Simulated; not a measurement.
# Ionic part of the dielectric constant of AlGaN2 at 15 GPa, mode by mode

The calculation used DFT LDA, scalar-relativistic, plane waves, PAW. Cutoff 420 eV, 8×8×6 k-points (Γ-centred), fixed occupations. No spin polarisation. Phonons by linear response, acoustic sum rule imposed.

Symmetry: P-4m2, No. 115, tetragonal system. The conventional cell has a = 3.052 Å, b = 3.052 Å, c = 4.287 Å, α = 90.00°, β = 90.00°, γ = 90.00°. Al (site symmetry -4m2) is surrounded by 4 N at 1.84 Å. Ga (site symmetry -4m2) has 4 N at 1.89 Å as nearest neighbours. N (site symmetry 2mm) has 2 Al at 1.84 Å and 2 Ga at 1.89 Å as nearest neighbours.

Other phases may be more stable at this pressure. The run warned that the force constants aren't converged on this k mesh, so the frequencies and all that is formed from them are rough.

The primitive cell has V = 39.92 Å³ and ε∞,zz = 4.905. Each polar mode adds Δε = (4.92064×10⁷/V)·S/ν² along z, with S its oscillator strength in e²/amu, ν in cm⁻¹ and V in Å³.

Question: From these modes, find each Δε and ε0,zz.
| ν (cm⁻¹) | S_zz (e²/amu) |
| --- | --- |
| 473.5 | 0.06572 |
| 685.8 | 1.225 |

Answer:
| ν (cm⁻¹) | Δε |
| --- | --- |
| 473.5 | 0.36 |
| 685.8 | 3.21 |

The sum is 3.572, so ε0,zz = 8.48; the run's tensor has 8.48.

Question: Where do the longitudinal modes lie for a wave vector along z?

Answer: At 481, 887 cm⁻¹. The Lyddane–Sachs–Teller product Π(ν_LO/ν_TO)² = 1.73 matches ε0/ε∞ = 1.73.

Whether AlGaN2 exists in this form wasn't checked.

Cost: 1 run of about 1.7 core-minutes, on Intel Xeon Platinum 8488C (Sapphire Rapids) (shared hosts).

The ionic response along z comes almost entirely from the 685.8 cm⁻¹ mode, which adds 3.21 against 0.36 from the mode at 473.5 cm⁻¹. The inverse-square frequency factor favours the softer mode, so the imbalance stems from oscillator strength. The upper mode is probably the counterpart of the zinc-blende optical phonon, with N moving against both cations so that their dipoles add. The lower one is probably a folded zone-boundary vibration, mainly Al against Ga. Its dipoles nearly cancel, and it is polar only because the two cations differ in mass and bonding.

The same contrast appears in the longitudinal modes: the macroscopic field lifts the strong mode to 887 cm⁻¹ but barely shifts the weak one, to 481 cm⁻¹. Even so, the electronic part, 4.905, exceeds the lattice part, as expected for a nitride with substantial covalent bonding. The Lyddane–Sachs–Teller agreement follows from harmonic theory, so it confirms internal consistency, not the accuracy of the permittivity. Dielectric anisotropy remains open without the in-plane response.
